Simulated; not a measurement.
SnS:

```
CELL_PARAMETERS angstrom
0.00000 2.90000 2.90000
2.90000 0.00000 2.90000
2.90000 2.90000 0.00000
ATOMIC_POSITIONS crystal
Sn 0.50000 0.50000 0.50000
S 0.00000 0.00000 0.00000
```

Measurements of this composition are mostly on another form, of space group No. 62.

| Item | Value |
| --- | --- |
| Program | unnamed code |
| Task | relaxation of cell and atoms |
| Functional | revPBE |
| Dispersion | D3(BJ) |
| Potentials or basis | all-electron LAPW, scalar-relativistic |
| Basis error allowed | 0.001 eV/atom |
| k mesh | 8 × 8 × 8 |
| Occupations | fermi-dirac, width 0.05 eV |
| Spin | no spin polarisation |

At the start: volume 24.39 Å³/atom.

How do energy, volume and symmetry change on relaxing?

Over 4 steps the energy falls by 3.9 meV/atom and the volume is 23.68 Å³/atom (-2.9 %); space group Fm-3m (No. 225, to 0.05 Å).

The path:
| step | energy change (eV) | largest force (eV/Å) | volume (Å³) |
| --- | --- | --- | --- |
| 1 | 0.0000 | 0.0000 | 48.78 |
| 2 | -0.0059 | 0.0000 | 46.62 |
| 3 | -0.0078 | 0.0000 | 47.35 |
| 4 | -0.0078 | 0.0000 | 47.35 |

Final structure:
```cif
data_structure
_symmetry_space_group_name_H-M 'P 1'
_symmetry_Int_Tables_number 1
_cell_length_a 4.0609
_cell_length_b 4.0609
_cell_length_c 4.0609
_cell_angle_alpha 60.000
_cell_angle_beta 60.000
_cell_angle_gamma 60.000
_cell_volume 47.35
loop_
_atom_site_label
_atom_site_type_symbol
_atom_site_fract_x
_atom_site_fract_y
_atom_site_fract_z
_atom_site_occupancy
Sn1 Sn 0.50000 0.50000 0.50000 1
S1 S 0.00000 0.00000 0.00000 1
```

Run time: the revPBE+D3(BJ) cell relaxation behind this (2 atoms in its input) needed 14 s on one thread of Arm Neoverse V2, with a peak memory of 0.28 GiB. Launch command: `dft run input.yaml --threads 1 --pin off --max-ram 3072MiB --backend cpu --events-out ev --progress --plain --runs-dir out`. The host was shared, and the program was a development build.
